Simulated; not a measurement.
All numbers below come from an electronic-structure code, DFT PBE, scalar-relativistic, plane waves, PAW. Settings: cutoff 420 eV, Γ-centred meshes spaced at most about 0.3 Å⁻¹, and about 0.25 Å⁻¹ or finer for metals (2π included), Gaussian smearing. No spin polarisation.

All energies are static (0 K, no zero-point motion).

Compare these two cells of MoAs₂, each relaxed at this level.

A.

```
CELL_PARAMETERS angstrom
5.76628 0.00000 0.00000
0.00000 6.51748 0.00000
0.00000 0.00000 3.02880
ATOMIC_POSITIONS crystal
Mo 0.00000 0.00000 0.00000
Mo 0.50000 0.50000 0.50000
As 0.18146 0.36652 0.00000
As 0.81854 0.63348 0.00000
As 0.68146 0.13348 0.50000
As 0.31854 0.86652 0.50000
```

B.

```
CELL_PARAMETERS angstrom
4.57276 -1.66328 0.00000
4.57276 1.66328 0.00000
-3.78512 0.00000 6.77955
ATOMIC_POSITIONS crystal
Mo 0.34686 0.34686 0.29880
Mo 0.65314 0.65314 0.70120
As 0.64646 0.64646 0.03251
As 0.35354 0.35354 0.96749
As 0.90262 0.90262 0.60636
As 0.09738 0.09738 0.39364
```

Task: Which is lower in energy, and by how much?

Result: B is lower, by 248 meV/atom. A has space group Pnnm (No. 58), 19.0 Å³/atom and no gap on its mesh; B has space group C2/m (No. 12), 17.2 Å³/atom and no gap. Counting As atoms around Mo (those within 1.25 times the shortest such distance or 1.15 times the sum of covalent radii), A has Mo 6 and B has Mo 8. B holds As–As pairs (shortest 2.47 Å); in A the shortest As–As distance is 2.72 Å, near bonding range too. The denser one is the lower, and pressure would at first widen the difference. Origin: A, invented; B, reached from a cell as deposited in COD, among other starts.

Cells relaxed within their symmetry can be saddle points.
